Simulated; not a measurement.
This script for an all-electron equation of state of HfB₂, space group P6/mmm with the program's Python interface holds a mistake.

`eos_lapw.py`
```python
# -*- coding: utf-8 -*-
"""All-electron equation of state of HfB2."""

import dft as az
from ase.eos import EquationOfState
from ase.units import GPa
import numpy as np

config = {
    "occupations": "fermi_dirac",
    "kgrid": (11, 11, 8),
}

VECTORS = np.array([
    [3.14, 0.0, 0.0],
    [-1.57, 2.71931977, 0.0],
    [0.0, 0.0, 3.48],
])
SITES = [
    ("Hf", [0.0, 0.0, 0.0]),
    ("B", [1 / 3, 2 / 3, 0.5]),
    ("B", [2 / 3, 1 / 3, 0.5]),
]


def on_lattice(cell):
    crystal = az.Crystal(lattice=az.Lattice(cell))
    for symbol, position in SITES:
        crystal = crystal.atom(symbol, position)
    return crystal

volumes, energies = [], []
for scale in np.linspace(0.94, 1.06, 7):
    cell = VECTORS * scale ** (1 / 3)
    base = (
        on_lattice(cell).calculation()
        .functional(az.Functional.PBE)
        .occupations(config["occupations"])  # smearing steadies the SCF of a metal
        .kpoints(*config["kgrid"])
        .pseudopotentials("all_electron", lapw=True)
    )
    rep = base.run(threads=1).report
    volumes.append(abs(np.linalg.det(cell)) / len(SITES))
    energies.append(rep["free_energy_ev"] / len(SITES))
    print(f"{scale:.3f} {volumes[-1]:9.4f} A^3/atom {energies[-1]:16.5f} eV/atom  (estimated basis error {1000 * rep['lapw_basis_errors']['total_ev_per_atom']:.2f} meV/atom)")
v0, e0, bulk = EquationOfState(volumes, energies, eos="birchmurnaghan").fit()
print(f"V0 = {v0:.4f} A^3/atom, B0 = {bulk / GPa:.1f} GPa")
```

`python eos_lapw.py` gives:
```text
Traceback (most recent call last):
  File "eos_lapw.py", line 36, in <module>
    on_lattice(cell).calculation()
    ~~~~~~~~~~^^^^^^
  File "eos_lapw.py", line 27, in on_lattice
    crystal = az.Crystal(lattice=az.Lattice(cell))
                                 ~~~~~~~~~~^^^^^^
TypeError: Lattice.__init__() takes 1 positional argument but 2 were given
```

Why does it end like this?

The fault: a lattice is made by Lattice.of, not by the class itself. The change:

```diff
--- before
+++ after
@@ -26,3 +26,3 @@
 def on_lattice(cell):
-    crystal = az.Crystal(lattice=az.Lattice(cell))
+    crystal = az.Crystal(lattice=az.Lattice.of(cell))
     for symbol, position in SITES:
```

With that change:

Running `python eos_lapw.py` prints:
```text
0.940    9.3106 A^3/atom    -137201.84797 eV/atom  (estimated basis error 0.10 meV/atom)
0.960    9.5087 A^3/atom    -137201.86765 eV/atom  (estimated basis error 0.10 meV/atom)
0.980    9.7068 A^3/atom    -137201.87965 eV/atom  (estimated basis error 0.10 meV/atom)
1.000    9.9049 A^3/atom    -137201.88469 eV/atom  (estimated basis error 0.10 meV/atom)
1.020   10.1029 A^3/atom    -137201.88341 eV/atom  (estimated basis error 0.10 meV/atom)
1.040   10.3010 A^3/atom    -137201.87640 eV/atom  (estimated basis error 0.10 meV/atom)
1.060   10.4991 A^3/atom    -137201.86417 eV/atom  (estimated basis error 0.10 meV/atom)
V0 = 9.9611 A^3/atom, B0 = 249.7 GPa
```

Caveats:
- All-electron totals depend on functional, relativistic treatment and basis; only differences at equal settings carry meaning.
- Shape and fractional positions are held along the curve, so the bulk modulus is an upper value where they are free to relax.
- The mesh is modest for a metal, so energies can be off by several to tens of meV an atom and pressures by half a GPa or more; differences at equal mesh fare better.
- Spin-orbit coupling, which matters for elements this heavy, is left out.
- The starting cell is as deposited in a crystallographic database; the results hold for this polymorph, which needn't be the stable one.
- It ran for 3.8 min on 1 thread of AMD EPYC 7R43 64-Core Processor (Zen 3), on a shared host, peak memory 0.57 GiB.
